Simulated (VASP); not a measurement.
Runs of VASP 6.6.1 on ZrO2. It takes space group P4_2/nmc (No. 137, tetragonal). The conventional cell has a = 3.596 Å, b = 3.596 Å, c = 5.177 Å, α = 90.00°, β = 90.00°, γ = 90.00°. Zr (site symmetry -4m2) has 8 O at 2.08 to 2.37 Å as nearest neighbours. O (site symmetry 2mm) has 4 Zr at 2.08 to 2.37 Å as nearest neighbours. 

| task | level | cell | cutoff (eV) | smearing | gap on the mesh (eV) | pressure (GPa) | relaxed volume (Å³/atom) |
| --- | --- | --- | --- | --- | --- | --- | --- |
| relaxation of cell and atoms | BLYP+D3(BJ) | relaxed | 600 | fermi-dirac 0.05 eV | (b) | 0.0 | 11.40 |
| relaxation of cell and atoms | BLYP+D3 | relaxed | 600 | fermi-dirac 0.05 eV | (c) | 0.0 | 11.61 |
| relaxation of cell and atoms | BLYP+D4 | relaxed | 600 | fermi-dirac 0.05 eV | 4.07 | 0.1 | 11.56 |
| single point | PBE | as given | 520 | gaussian 0.014 eV | 4.01 | (a) | - |

Alike in all rows: potentials or basis VASP PAW PBE potentials, release 64 (Zr_sv, O); no spin polarisation; k mesh 7 × 7 × 5.

**Question.** Estimate the missing entries.

**Answer.** (a) 5.7; (b) 4.05; (c) 4.06.

Caveats: an odd mesh through Γ misses points on the zone boundary, where band edges often lie; the PAW data sets were made with another functional, which shifts forces and pressure a little (some runs).

A k mesh can miss the band edges, and the runs leave out spin-orbit coupling on Zr.

Wall time of the runs with 6 atoms in the input: PBE single point, 62 s; BLYP+D3(BJ) cell relaxation, 5.6 min; BLYP+D3 cell relaxation, 7.8 min; BLYP+D4 cell relaxation, 13 min. They ran on one MPI rank of Intel Xeon 6975P-C (Granite Rapids). Launch command: `mpirun -np 1 vasp_std > vasp.out`. This isn't a like-for-like benchmark. The hosts were shared with other jobs, which can slow a run.
